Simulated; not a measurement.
Set up this calculation, as the native input.

```
Task                : band structure
Functional          : LDA
Potentials or basis : all-electron LAPW, scalar-relativistic
Cutoff              : 219 eV (chosen from the basis error)
Basis error allowed : 0.002 eV/atom
k mesh              : 8 × 8 × 5
Occupations         : fermi-dirac, width 0.05 eV
Spin                : no spin polarisation
```

SnS2 (Berndtite-2T):

```
CELL_PARAMETERS angstrom
3.63900 0.00000 0.00000
-1.81950 3.15147 0.00000
0.00000 0.00000 5.86800
ATOMIC_POSITIONS crystal
Sn 0.00000 0.00000 0.00000
S 0.66667 0.33333 0.75000
S 0.33333 0.66667 0.25000
```

One way to write it, as run:

input.yaml

```yaml
crystal:
  lattice:
    - [3.639, 0.0, 0.0]
    - [-1.8195, 3.1514664444, 0.0]
    - [0.0, 0.0, 5.868]
  atoms:
    - { symbol: Sn, position: [0.0, 0.0, 0.0] }
    - { symbol: S, position: [0.6666666667, 0.3333333333, 0.75] }
    - { symbol: S, position: [0.3333333333, 0.6666666667, 0.25] }
kpoints:
  mp_grid: { grid: [8, 8, 5] }
  band_path:
    path:
      - [0.0, 0.0, 0.0]
      - [0.5, 0.0, 0.0]
      - [0.3333333333, 0.3333333333, 0.0]
      - [0.0, 0.0, 0.0]
      - [0.0, 0.0, 0.5]
      - [0.5, 0.0, 0.5]
      - [0.3333333333, 0.3333333333, 0.5]
      - [0.0, 0.0, 0.5]
    npoints: 10
scf:
  occupations: { method: fermi_dirac, width: 0.05 }
hamiltonian:
  xc: lda
  pseudopotentials: { kind: all_electron, lapw: { basis_error: 0.002 } }
output:
  forces: true
  stress: true
  eigenvalues: true
```

Potentials or basis: all-electron LAPW, scalar-relativistic.

Command:

```bash
$ dft run input.yaml --threads 2 --pin off --max-ram 6144MiB --backend cpu --events-out ev --progress --plain --runs-dir out
```

It gave:

```json
{
  "Pressure": "-0.7 GPa",
  "Band gap on the k mesh": "1.28 eV, indirect (least direct gap 1.73 eV)",
  "Band gap along the path": "1.32 eV, indirect (least direct gap 1.73 eV)"
}
```

Caveat: spin-orbit coupling is left out, which moves the levels of the heavy elements.

Run time: 10 s on 2 threads of Arm Neoverse V2, on a shared host, peak memory 0.32 GiB.
